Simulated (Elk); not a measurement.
# ZnAu: near-edge spectrum at the Zn L3 edge

```
Zn Au
1.0
     3.15005    0.00000    0.00000
     0.00000    3.15005    0.00000
     0.00000    0.00000    3.15005
Zn Au
1 1
Cartesian
  1.5750 1.5750 1.5750
  0.0000 0.0000 0.0000
```

Atoms are numbered in the order listed.

Structure from Materials Project entry mp-1684 (possibly hypothetical), not relaxed further.

Computed with DFT, PBE, all-electron APW+lo, Dirac cores, scalar-relativistic bands with second-variational spin-orbit coupling (Elk 11.2.3 with local patches).

Settings: a Γ-centred 9×9×9 k mesh, Fermi–Dirac smearing of 0.272 eV, R·Kmax = 8 on the mean sphere radius, lmax = 10, no spin polarisation; no run of a second program bears this one out, and levels, gaps and moments can depend on Elk's basis and start; Elk's second-variational spin–orbit coupling lacks p1/2 local orbitals, so p splittings of heavy atoms come out low, by 10 to 20 %.

The Zn 2p shell is put among the bands by a local orbital, and Im ε is summed over dipole transitions between independent particles: no core hole and no many-body shifts, Lorentzian width 0.27 eV, then smoothed by a Gaussian of σ = 0.45 eV. The mean is that of the xx, yy and zz components. Energies count from the threshold (the core level to the lowest empty state), 993 eV on the Kohn–Sham scale; measured edges lie higher. Transitions from the deeper spin–orbit partner start 23.5 eV higher and lie outside the range shown. Heights depend on the basis, and the smearing of the occupations adds weight just under the threshold. Peak positions grow less certain, by 1 to 2 eV, past some 12 eV over an onset, and fine ripples come from the finite k mesh.

(1) Where do the distinct peaks (prominence of 5 units or more within the range shown) of the orientation-averaged spectrum lie (height, with the largest as 100)?

(2) Tabulate the spectrum, scaled to 100 at the maximum of the mean.

Answers

(1) 2.9 eV (62), 4.8 eV (55), 6.9 eV (61), 12.2 eV (100).

(2) 
```csv
E − threshold (eV),mean
-1.4,5
-0.1,22
1.2,47
2.5,60
3.7,50
5.0,54
6.3,53
7.6,53
8.8,66
10.1,79
11.4,98
12.7,96
13.9,73
15.2,63
16.5,81
17.8,79
```

Cost: the Elk run behind this (2 atoms in its input) took 3.7 min of wall time on one thread (processor not recorded).
